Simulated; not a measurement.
Structures of ZnO: which is lowest?

Plane-wave DFT with scalar-relativistic PAW potentials, cutoff 420 eV, Γ-centred meshes chosen by cell and gap, Gaussian smearing with energies taken to zero width. Every cell was relaxed (cell and atoms) in a run of its own, within the symmetry of its start. Functional: PBEsol.

Relaxed structures (starts from databases or built by putting these elements on another compound's sites):
A. F-43m, 2 atoms in the computed cell, a = 4.549 Å; sites (symmetry × multiplicity) Zn -43m × 4, O -43m × 4; start: database
B. P4_2/mnm, 8 atoms in the computed cell, a = 5.513 Å, c = 3.242 Å; sites (symmetry × multiplicity) Zn m.2m × 4, O m.2m × 4; start: database
C. Fm-3m, 2 atoms in the computed cell, a = 4.265 Å; sites (symmetry × multiplicity) Zn m-3m × 4, O m-3m × 4; start: built
D. P6_3mc, 4 atoms in the computed cell, a = 3.230 Å, c = 5.214 Å; sites (symmetry × multiplicity) Zn 3m. × 2, O 3m. × 2; start: database

Q: Rank them by energy. Could pressure change the order?

A:
| structure | group | E − E(lowest) (meV/atom) | V (Å³/atom) | gap on mesh (eV) |
| --- | --- | --- | --- | --- |
| D | P6_3mc | 0.0 | 11.78 | 0.70 |
| A | F-43m | 6.9 | 11.77 | 0.60 |
| B | P4_2/mnm | 31 | 12.32 | 0.71 |
| C | Fm-3m | 112 | 9.70 | 0.88 |

D is lowest, 7 meV/atom under A. C is denser by 2.08 Å³/atom, so pressure favours it: ΔE/ΔV, with ΔE in eV and 1 eV/Å³ = 160.2 GPa, gives about 9 GPa for equal enthalpy if both cells were rigid, a rough figure since the two compress differently. Other structures may lie lower than all of these, and vibrations aren't counted.

Cost: 4 timed runs behind this (PBEsol cell relaxation; inputs of 2 to 8 atoms) took 7.5 to 53 s of wall time each, on 1 to 4 threads of various AMD EPYC, Arm Neoverse and Intel Xeon processors (where recorded). Launch command of the longest: `dft run input.yaml --threads 2 --pin off --max-ram 5120MiB --backend cpu --events-out ev --progress --plain --runs-dir out`. Some hosts were shared with other jobs. The program was a development build.
